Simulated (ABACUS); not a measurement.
Cu3Pd under changes of volume

One of the cells (12.561 Å³/atom); the others are scaled copies at fixed shape and fractional positions:

```xyz
4
Lattice="3.6900 0.0000 0.0000 0.0000 3.6900 0.0000 0.0000 0.0000 3.6900" Properties=species:S:1:pos:R:3 pbc="T T T"
Pd    0.0000    0.0000    0.0000
Cu    1.8450    1.8450    0.0000
Cu    1.8450    0.0000    1.8450
Cu    0.0000    1.8450    1.8450
```

| Property | Result |
| --- | --- |
| Program | ABACUS 3.10.1 |
| Functional | PBEsol |
| Potentials or basis | PseudoDojo NC SR 0.4.1 PBEsol standard |
| Cutoff | 1252 eV |
| Density cutoff | 5007 eV |
| Basis | plane waves |
| k mesh | 7 × 7 × 7 |
| Occupations | fermi-dirac, width 0.05 eV |
| Spin | no spin polarisation |

| volume (Å³/atom) | energy over the lowest point (meV/atom) | pressure (GPa) |
| --- | --- | --- |
| 11.807 | ? | ? |
| 12.058 | 0.37 | 2.1 |
| 12.310 | 0.00 | -1.7 |
| 12.561 | 5.13 | -4.9 |
| 12.812 | 15.10 | -7.8 |
| 13.063 | 29.33 | -10.4 |
| 13.315 | 47.31 | -12.6 |

Q: What does the run at 11.807 Å³/atom give?

A: Energy over the lowest point 6.97 meV/atom; pressure 6.3 GPa.

Worked out: A Birch-Murnaghan fit of order 3 (a polynomial in V^(-2/3)) to the other rows has its minimum at 12.20 Å³/atom with B0 = V·E''(V) = 181 GPa and B' = 5.4. It gives 7.05 meV/atom at 11.807 Å³/atom, against the run's 6.97, and -dE/dV = 6.4 GPa, against 6.3.

Energies are extrapolated to zero smearing.

Caveats: this set's palladium file may shift the pressure by some GPa.

Cost: 7 timed runs behind this (PBEsol equation of state; inputs of 4 atoms) took 15 to 17 s of wall time each (median 16 s), on 4 MPI ranks of Intel Xeon 6975P-C (Granite Rapids). Launch command: `OMP_NUM_THREADS=1 mpirun -np 4 abacus > log`. The hosts were shared with other jobs, which can slow a run.
